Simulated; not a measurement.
## LaNi4B

Method: PBE, scalar-relativistic; collinear spin; PAW, 420 eV, Γ-centred 6×6×4 mesh, 0.05 eV Gaussian smearing; PAW files: the program's generated set soft_2.

```
La Ni B
1.0
     5.10663    0.00000    0.00000
    -2.55331    4.42247    0.00000
     0.00000    0.00000    7.01468
La Ni B
2 8 2
Direct
  0.00000 0.00000 0.50000
  0.00000 0.00000 0.00000
  0.50000 0.00000 0.29512
  0.50000 0.50000 0.29512
  0.00000 0.50000 0.29512
  0.00000 0.50000 0.70488
  0.50000 0.50000 0.70488
  0.50000 0.00000 0.70488
  0.33333 0.66667 0.00000
  0.66667 0.33333 0.00000
  0.33333 0.66667 0.50000
  0.66667 0.33333 0.50000
```

The chain of runs began from a cell as deposited in COD, expanded in volume. The relaxed cell keeps the space group but stands far from the database's in volume, proportions or bond lengths, so the results may not describe the measured structure. The database's entry of this formula in the relaxed cell's space group, P6/mmm, has axes of 5.232 × 5.232 × 7.036 Å and 13.90 Å³/atom (2005), the relaxed one 5.107 × 5.107 × 7.015 Å and 13.20.

Magnetic state: non-magnetic, site spin moments none.

Cell and atoms are those of this level's equilibrium.

Path: Γ–M–K–Γ–A–L–H–A | L–M | H–K, with Γ = (0.000, 0.000, 0.000), M = (0.500, 0.000, 0.000), K = (0.333, 0.333, 0.000), A = (0.000, 0.000, 0.500), L = (0.500, 0.000, 0.500), H = (0.333, 0.333, 0.500) in reciprocal vectors of the calculation's cell.

Problem. Is it a metal or an insulator, and if it has a gap, where are the band edges on this path?

Solution. A metal: bands cross the Fermi level.

Bands as a text map, energy in eV from the Fermi level (dashes), each leg drawn with the same width, + spin up, o spin down, # both:
```
  2.86 |#################################################
  2.57 |####################   ###########  #############
  2.29 |   ######## #       #######  # # #####  ###  ####
  2.00 |  ###     ## #     #    #####  ##   #####   ## ##
  1.71 |############ ######    ###########  #############
  1.43 |## ##  ### ######     ###########   ####   ##    
  1.14 |# ######    ## ##### #######   #### ##  ###  #   
  0.86 |### ##  ##########  ### ## #### ############  ###
  0.57 |  ##    #    ##  ######## #### # ###  #     #    
  0.29 | ## #### ######    #########    ###########  # ##
  0.00 |#-##-----------########--#--#---#####-#-#-----#--
 -0.29 |#################    #  # #  ###  #  ######### ##
 -0.57 |#################################################
 -0.86 |#################################################
 -1.14 |#### ####   #################################### 
 -1.43 |#################################################
 -1.71 |#################################################
 -2.00 |  ############     ##############################
 -2.29 |#################################################
 -2.57 |#################################################
 -2.86 |############################################## ##
 -3.14 |####################### #########################
 -3.43 |#################################################
 -3.71 |########     ########### ##  ################    
 -4.00 |###         ############################   ##    
 -4.29 |   ######   #        ### ##     # # #######  ##  
 -4.57 |   ## #######     ###  ####     ## ######      ##
 -4.86 |  #######  ###   #    ## ###    #   #######      
        Γ    M    K    Γ    A    L    H    AL     MH    K
```

Scalar-relativistic only: spin–orbit splittings of the heavy atoms' levels are missing.

The run behind this (12 atoms in its input, 2 SCF iterations) took 45 s on 4 threads of Intel Xeon 6975P-C (Granite Rapids), with a peak memory of 2.4 GiB. The command was `dft run input.yaml --threads 4 --pin off --max-ram 8192MiB --backend cpu --events-out ev --progress --plain --runs-dir out`. The host was shared with other jobs. The program was a development build.
